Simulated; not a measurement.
SnP: convergence with smearing width

SnP:

```
Sn P
1.0
    -1.92034    1.92034    3.03504
     1.92034   -1.92034    3.03504
     1.92034    1.92034   -3.03504
Sn P
1 1
Cartesian
  0.0487 -0.0437 -0.0005
  -0.0395 0.0015 3.5033
```

The cell comes from a database or a generator and needn't be the stable form of this composition.

The cell isn't the ideal one: atoms moved at random, drawn with an rms of 0.05 Å.

```yaml
Program: an electronic-structure code
Task: convergence study
Functional: PBE
Potentials_or_basis: built-in PAW
Cutoff: "420 eV (not typed: the program's choice for these potentials)"
k_mesh: 6 × 6 × 7
Occupations: fermi-dirac, width 0.3 eV
Spin: no spin polarisation
```

These are the settings of the first run; the series varies smearing width, with any setting tied to it.

Hardware: 2 threads of Arm Neoverse V1 (shared host).

Task: The values tried are 0.3 eV, 0.2 eV, 0.15 eV, 0.1 eV, 0.05 eV, 0.025 eV, 0.01 eV, 0.005 eV, loosest first. From which on does the largest force stay within 0.005 eV/Å of the tightest run that finished?

Result: From 0.025 eV on.

| smearing width | energy less the tightest run, at zero smearing (meV/atom) | pressure (GPa) | largest force (eV/Å) | SCF cycles | CPU time (s) | peak memory (GiB) |
| --- | --- | --- | --- | --- | --- | --- |
| 0.3 eV | 0.21 | 2.66 | 0.486 | 6 | 8.7 | 0.38 |
| 0.2 eV | -1.04 | 2.40 | 0.495 | 6 | 8.6 | 0.38 |
| 0.15 eV | -0.90 | 2.32 | 0.502 | 6 | 8 | 0.38 |
| 0.1 eV | -0.45 | 2.26 | 0.511 | 6 | 8 | 0.38 |
| 0.05 eV | -0.12 | 2.18 | 0.523 | 6 | 8 | 0.38 |
| 0.025 eV | -0.04 | 2.15 | 0.529 | 6 | 8 | 0.38 |
| 0.01 eV | 0.00 | 2.14 | 0.531 | 6 | 8.2 | 0.38 |
| 0.005 eV | 0.00 | 2.14 | 0.530 | 6 | 8.6 | 0.38 |

Against the tightest run, the energy stays within 1 meV/atom from 0.15 eV on; the pressure stays within 0.1 GPa from 0.05 eV on. Narrower smearing needs a denser k mesh, so at a fixed mesh the narrowest width isn't the most accurate. The tightest run that finished is the yardstick and may itself not be fully converged.
